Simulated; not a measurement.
# Hf3N2: the cost of one run

Computed with an electronic-structure code (DFT PBE, scalar-relativistic, plane waves, PAW, unless a step's input says otherwise).

### Step 1. The structure to begin with

It takes space group R-3m (No. 166, trigonal). The conventional cell has a = 3.199 Å, b = 3.199 Å, c = 23.265 Å, α = 90.00°, β = 90.00°, γ = 120.00°. Hf (site symmetry 3m) has 3 N at 2.29 Å as nearest neighbours. Hf (site symmetry -3m) has 6 N at 2.24 Å as nearest neighbours. N (site symmetry 3m) has 6 Hf at 2.24 to 2.29 Å as nearest neighbours.

Structure file:

```cif
data_structure
_symmetry_space_group_name_H-M 'R-3m:H'
_symmetry_Int_Tables_number 166
_cell_length_a 3.1989
_cell_length_b 3.1989
_cell_length_c 23.2645
_cell_angle_alpha 90.000
_cell_angle_beta 90.000
_cell_angle_gamma 120.000
_cell_volume 206.16
loop_
_atom_site_label
_atom_site_type_symbol
_atom_site_symmetry_multiplicity
_atom_site_Wyckoff_symbol
_atom_site_fract_x
_atom_site_fract_y
_atom_site_fract_z
_atom_site_occupancy
Hf1 Hf 6 c 0.00000 0.00000 0.77942 1
Hf2 Hf 3 a 0.00000 0.00000 0.00000 1
N1 N 6 c 0.66667 0.33333 0.94525 1
```

The structure comes from the Materials Project (structure only).

(A quick probe on a coarse mesh, which set the mesh and smearing, is not shown.)

### Step 3. Full relaxation

The input, input.yaml:

```yaml
crystal:
  lattice:
    - [1.5994260872, 0.923429082, 7.7548432701]
    - [-1.5994260872, 0.923429082, 7.7548432701]
    - [0.0, -1.8468581641, 7.7548432701]
  atoms:
    - { symbol: Hf, position: [0.77941866, 0.77941866, 0.77941866] }
    - { symbol: Hf, position: [0.22058134, 0.22058134, 0.22058134] }
    - { symbol: Hf, position: [0.0, 0.0, 0.0] }
    - { symbol: "N", position: [0.61191553, 0.61191553, 0.61191553] }
    - { symbol: "N", position: [0.38808447, 0.38808447, 0.38808447] }
basis:
  ecutwfc: 420
kpoints:
  mp_grid: { grid: [15, 15, 15] }
hamiltonian:
  xc: pbe
scf:
  occupations: { method: gaussian, width: 0.1 }
output:
  forces: true
  stress: true
  eigenvalues: true
  write_density: true
  write_potential: true
  elf: true
  volumetric_format: npy
relax:
  adjacent_minimum: "off"
  f_tol: 0.005
  max_steps: 80
  cell: { stress_tol: 0.05 }
```

The run is started by

```
$ dft run input.yaml --threads 2 --pin off --max-ram 5632MiB --backend cpu --events-out ev --progress --plain --runs-dir out
```

Q: Estimate wall time and peak memory on 2 threads of Arm Neoverse V2, shared host.

About 6.5 min, with a peak of 1 GiB.
